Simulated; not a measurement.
**Structures of SrZn2N2: which is lowest?**

Plane-wave DFT with scalar-relativistic PAW potentials, cutoff 420 eV, Γ-centred meshes chosen by cell and gap, Gaussian smearing with energies taken to zero width. Every cell was relaxed (cell and atoms) in a run of its own, within the symmetry of its start. Functional: PBE.

Relaxed structures (starts from databases or built by putting these elements on another compound's sites):
A. P-3m1, 5 atoms in the computed cell, a = 3.565 Å, c = 6.269 Å; sites (symmetry × multiplicity) Sr -3m. × 1, Zn 3m. × 2, N 3m. × 2; start: database
B. I4/mmm, 5 atoms in the computed cell, a = 3.529 Å, c = 11.250 Å; sites (symmetry × multiplicity) Sr 4/mmm × 2, Zn -4m2 × 4, N 4mm × 4; start: built

**Question.** Rank them by energy. Could pressure change the order?

**Answer.**
```tsv
structure	group	E − E(lowest) (meV/atom)	V (Å³/atom)	gap on mesh (eV)
A	P-3m1	0.0	13.80	0.46
B	I4/mmm	133	14.01	0.25
```

A is lowest, 133 meV/atom under B. The lowest is also the densest of these, so pressure wouldn't bring one of the others in at first order. Other structures may lie lower than all of these, and vibrations aren't counted.

Cost: of two timed runs behind this (PBE cell relaxation; inputs of 5 atoms), the shorter needed 14 s of wall time and the longer 1.9 min, on 1 to 4 threads of Arm Neoverse V2. The hosts were shared, so the times are rough. The program was a development build.
